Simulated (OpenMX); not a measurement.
SiO2:

```
CELL_PARAMETERS angstrom
-2.47729 2.47729 3.65567
2.47729 -2.47729 3.65567
2.47729 2.47729 -3.65567
ATOMIC_POSITIONS crystal
Si 0.75000 0.25000 0.50000
Si 0.00000 0.00000 0.00000
O 0.87500 0.02821 0.65321
O 0.77821 0.12500 0.15321
O 0.97179 0.62500 0.84679
O 0.37500 0.22179 0.34679
```

The cell comes from a database or a generator and needn't be the stable form of this composition.

Base run:

```yaml
Program: OpenMX 3.8.5
Functional: LDA
Potentials_or_basis: OpenMX 2013 LDA set, Si7.0-s2p2d1, O6.0-s2p2d1, grid cutoff 400 Ry
k_mesh: 7 × 7 × 7
Occupations: fermi-dirac, width 0.05 eV
Spin: no spin polarisation
```

Its results: band gap on the k mesh 6.26 eV, direct; pressure 2.0 GPa; largest force 0.311 eV/Å.

Q: The run is repeated on the same cell with these changes: functional from LDA to PBE; potentials or basis from OpenMX 2013 LDA set, Si7.0-s2p2d1, O6.0-s2p2d1, grid cutoff 400 Ry to OpenMX 2013 PBE set, Si7.0-s2p2d1, O6.0-s2p2d1, grid cutoff 400 Ry. What comes out?

A: Band gap on the k mesh 6.42 eV, direct; pressure 8.2 GPa; largest force 0.709 eV/Å.

Caveats: the basis of atomic orbitals isn't converged, which shifts pressures, moduli and gaps.

Wall time of the runs with 6 atoms in the input: LDA band structure, 2.1 min; PBE band structure, 2.1 min. They ran on one thread of Arm Neoverse V1. Launch command: `openmx SiO2.dat -nt 1 > SiO2.std`. The times give a sense of scale, and aren't a controlled comparison. The hosts were shared with other jobs, which can slow a run.
